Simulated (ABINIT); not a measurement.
Wanted: the native input for an ABINIT 10.8.3 (patched build) run.

```yaml
Task: single point
Functional: PBE
Potentials_or_basis: JTH PAW PBE v2.0
Cutoff: 599 eV
k_mesh: 8 × 8 × 5
Occupations: fermi-dirac, width 0.05 eV
Spin: no spin polarisation
Fine-grid_cutoff: 1197.3 eV
Exchange_and_correlation_inside_the_PAW_spheres: full angular mesh (pawxcdev 0, this build's default; the released program takes 1)
```

Crystal: Te2Pd (Merenskyite).

```xyz
3
Lattice="4.0365 0.0000 0.0000 -2.0183 3.4957 0.0000 0.0000 0.0000 5.1262" Properties=species:S:1:pos:R:3 pbc="T T T"
Te    2.0183    1.1652    3.8446
Te    0.0000    2.3305    1.2815
Pd    0.0000    0.0000    0.0000
```

The input as run:

run.abi

```
# Pseudopotentials
pp_dirpath "./"
pseudos "Te.GGA_PBE-JTH.xml, Pd.GGA_PBE-JTH.xml"

# Structure
acell 4.0365 4.0365 5.1262 Angstrom
rprim
     1.0000000000     0.0000000000     0.0000000000
    -0.5000000000     0.8660254038     0.0000000000
     0.0000000000     0.0000000000     1.0000000000
ntypat 2
znucl 52 46
natom 3
typat 1 1 2
xred
     0.6666666667     0.3333333333     0.7500000000
     0.3333333333     0.6666666667     0.2500000000
     0.0000000000     0.0000000000     0.0000000000

# Plane-wave basis
ecut 598.650497 eV
pawecutdg 44.0

# k points
kptopt 1
ngkpt 8 8 5
nshiftk 1
shiftk 0.0 0.0 0.0

# Exchange and correlation
ixc 11

# Bands and occupations
nband 19
occopt 3
tsmear 0.05 eV

# SCF cycle
nstep 100
tolvrs 1.0e-9

# Output
iomode 3
prtwf 0
prtden 0
prteig 0
prtebands 0
enunit 1
```

Potentials or basis: JTH PAW PBE v2.0.

The run is started by

```sh
$ abinit run.abi > log 2>&1
```

It gave:

- Pressure: 7.8 GPa
- Largest force: 1.080 eV/Å
- Band gap on the k mesh: none (metal or under the smearing width)
- Valence electrons inside the program's atomic spheres: Te 3.09; Pd 17.06

Caveat: the cell's inner coordinates are idealised or old, which leaves forces on the atoms.

Run time: 2 min on 1 thread of Arm Neoverse V1, on a shared host, peak memory 0.18 GiB.
